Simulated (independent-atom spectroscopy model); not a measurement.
# TiS₃: photoelectron survey

Material: TiS₃, density 3.302 g/cm³ (from a cell in the Crystallography Open Database). Simulated survey. Each area is atoms × Dirac-Hartree-Slater cross section × dipole angular factor (unpolarised light) × TPP-2M mean free path, with flat transmission and tabulated elemental binding energies, so there are no chemical shifts. The TPP-2M gap parameter is set to 0, which shortens the paths if the solid is an insulator. At this photon energy non-dipole terms are ignored and TPP-2M is extrapolated. Listed are full shells bound by more than 14 eV, with kinetic energy above 150 eV and area above 1 % of the strongest (a doublet is listed only if both partners pass the cuts on binding and kinetic energy, and then whole if its stronger partner passes 1 %); Auger lines and the 2s levels of N, O and F are left out, and shallow levels are bands in real solids.

Conditions: photon energy 5414.7 eV, 54.7° between source and analyser.

```csv
binding energy (eV),assignment,relative intensity
58.7,Ti 3s,1.4
162.5,S 2p3/2,2.3
163.6,S 2p1/2,1.2
230.9,S 2s,10.1
453.8,Ti 2p3/2,4.5
460.2,Ti 2p1/2,2.4
560.9,Ti 2s,9.8
2472.0,S 1s,100.0
4966.0,Ti 1s,22.7
```
